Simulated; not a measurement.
## How Ni converges under different mixers and occupations

Ni is taken as an experimental structure (space group Fm-3m), 1 atom in the cell. The computed pressure is over 10 GPa in size, so the cell is far from the computed equilibrium volume. Source: COD entry 2102284; the sample's temperature and pressure aren't taken into account, and it need not be the stable phase.

```
CELL_PARAMETERS angstrom
0.00000 1.77535 1.77535
1.77535 0.00000 1.77535
1.77535 1.77535 0.00000
ATOMIC_POSITIONS crystal
Ni 0.00000 0.00000 0.00000
```

Numbers behind element symbols give the atom's place in this list.

Computed with DFT, r2SCAN, PAW, plane waves, scalar-relativistic (development build ahead of 0.2.0).

* Plane-wave cutoff: 500 eV
* k-point mesh: 12×12×12 (Γ-centred)
* Occupations: Gaussian smearing, 0.1 eV
* Spin: collinear, starting moments Ni1 2.00 μB

Moments by site are taken inside atomic spheres; the rest lies between them.

The starting density is a sum of atomic densities. β is the mixing step of the charge; the magnetisation has a step of its own, which the program sets unless it is named.

r2SCAN tends to overstate moments and magnetic energies in itinerant metals. With one magnetic atom in the cell its copies can only be parallel; orders in a larger cell may lie lower. Only one magnetic start was run, with no search, so the state need not be the lowest.

Launched as:
```sh
dft run input.yaml --threads 2 --pin off --max-ram 5120MiB --backend cpu --events-out ev --progress --plain --runs-dir out
```

Machine: 2 threads of Arm Neoverse V1, with other jobs on the host.

Each row changes the named settings. The search for lower states is off throughout, and rows that name a mixer don't switch to direct minimisation unless they say so. “A, then B” is a new run with the settings A changed by B. Counts include iterations that the program adds to test a close or to solve more bands, and some failed runs stop two short of their limit.

| settings | iteration limit | outcome | wall time (s) | result against the default run |
| --- | --- | --- | --- | --- |
| default SCF settings | default | converged in 14 iterations | 3.9 | reference |
| density-residual threshold 1e-4 eV | default | converged in 10 iterations | 2.7 | the same free energy, the program's other tests kept it going past the loose threshold |
| Broyden, β 0.4, magnetisation mixing 0.4 | 70 | converged in 12 iterations | 3 | the same free energy |
| Broyden, β 2.0, history 8 | 70 | input refused | 0.02 | invalid value for `scf.mixing.beta`: must be finite and in (0, 1]; got 2 |
| Broyden, β 2.0, history 8, then β lowered to 0.5 | 70 | converged in 15 iterations | 3.4 | the same free energy |
| Fermi–Dirac width 0.001 eV, no switch to direct minimisation | 70 | converged in 15 iterations | 3.5 | free energy shifted by +1.5 meV/atom, zero-width estimate shifted by -0.7 meV/atom, pressure -11.9 GPa against -11.8 |
| Fermi–Dirac width 0.0005 eV, no switch to direct minimisation | 70 | converged in 16 iterations | 3.8 | free energy shifted by +1.5 meV/atom, zero-width estimate shifted by -0.7 meV/atom, pressure -11.9 GPa against -11.8 |
| cold smearing, width 0.15 eV | 70 | converged in 12 iterations | 2.6 | free energy shifted by +3.2 meV/atom, zero-width estimate shifted by +0.5 meV/atom, pressure -11.9 GPa against -11.8 |
| cold smearing, width 1.2 eV | 70 | converged in 15 iterations | 3.1 | free energy shifted by +148 meV/atom, zero-width estimate shifted by +24.0 meV/atom, so these numbers say nothing of the material, pressure -13.1 GPa against -11.8, moments Ni1 1.17 μB against Ni1 0.82 |
| fixed occupations | 70 | input refused | 0.12 | inconsistent input (scf.occupations.method, magnetization): a σ = 0 step fill (method: fixed, or a smearing width below the step floor) with no hard lock on the total moment puts the same N_el/2 bands in each spin channel, [...] |
| fixed occupations, then Fermi–Dirac smearing of 0.1 eV | 70 | converged in 14 iterations | 3.1 | free energy shifted by -16.1 meV/atom, zero-width estimate shifted by +1.6 meV/atom, pressure -11.5 GPa against -11.8 |
| Broyden, β 0.7, history 16, no preconditioner | 70 | converged in 14 iterations | 3.4 | the same free energy |
| Broyden, β 0.7, history 2, no preconditioner | 70 | converged in 21 iterations | 4.8 | the same free energy |

With the default settings (Broyden mixing, preconditioner none) the run converges, spin-polarised, site moments Ni1 0.82 μB, total 0.75 μB per cell, no gap on the k-mesh. At the default threshold and band count the same state takes 12 iterations at best (“Broyden, β 0.4, magnetisation mixing 0.4”) and 21 at worst (“Broyden, β 0.7, history 2, no preconditioner”). 2 of 13 runs gave no result.
